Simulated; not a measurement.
Theory: DFT PBE, scalar-relativistic, plane waves, PAW. Settings: cutoff 420 eV, Γ-centred meshes spaced at most about 0.3 Å⁻¹, and about 0.25 Å⁻¹ or finer for metals (2π included), Gaussian smearing. No spin polarisation in the final relaxations.

Temperature and zero-point effects are left out. Lower structures may exist.

Question: Which of these relaxed structures of Ti₃AlC is the lowest in energy?
1.

```
Ti Al C
1.0
     4.23064    0.00000    0.00000
     0.00000    4.23064    0.00000
     0.00000    0.00000    4.05227
Ti Al C
3 1 1
Direct
  0.00000 0.50000 0.50000
  0.50000 0.00000 0.50000
  0.50000 0.50000 0.00000
  0.00000 0.00000 0.00000
  0.00000 0.00000 0.50000
```

2.

```
Ti Al C
1.0
     3.05261    0.00000    0.00000
    -1.52631    2.64364    0.00000
     0.00000    0.00000    9.25382
Ti Al C
3 1 1
Cartesian
  0.0000 0.0000 0.7241
  0.0000 1.7624 7.4708
  0.0000 1.7624 2.9033
  1.5263 0.8812 5.2714
  0.0000 0.0000 6.3911
```

3.

```
Ti Al C
1.0
     4.17883    0.00000    0.00000
     0.00000    4.17883    0.00000
     0.00000    0.00000    4.17883
Ti Al C
3 1 1
Cartesian
  2.0894 2.0894 0.0000
  2.0894 0.0000 2.0894
  0.0000 2.0894 2.0894
  0.0000 0.0000 0.0000
  2.0894 2.0894 2.0894
```

Answer: 3. It has the antiperovskite type, space group Pm-3m (No. 221); the next, 1, with space group P4/mmm (No. 123), lies 0.40 eV/atom higher. Counting Al or Ti atoms around C (for each partner element, those within 1.25 times its shortest distance or 1.15 times the sum of covalent radii, where it is the nearest in units of that sum or under 1.3; a plus sign parts groups by distance over the sum of covalent radii), the lowest has C 6 and the next has C 4+2.

The Pm-3m cell at 14.6 Å³/atom was relaxed from a Materials Project cell. With atoms moved at random, Pm-3m came back. Other cells relaxed within their symmetry can be saddle points. Some structure types and database cells were kept out of the candidates from the start, so a known form may be missing.

Cost: 3 of the runs behind this (PBE cell relaxation; inputs of 5 atoms) needed 27 to 94 s of wall time each, on one thread of Arm Neoverse V2. Launch command: `dft run input.yaml --threads 1 --pin off --max-ram 2560MiB --backend cpu --events-out ev --progress --plain --runs-dir out`. The hosts were shared, so the times are rough. The program was a development build.
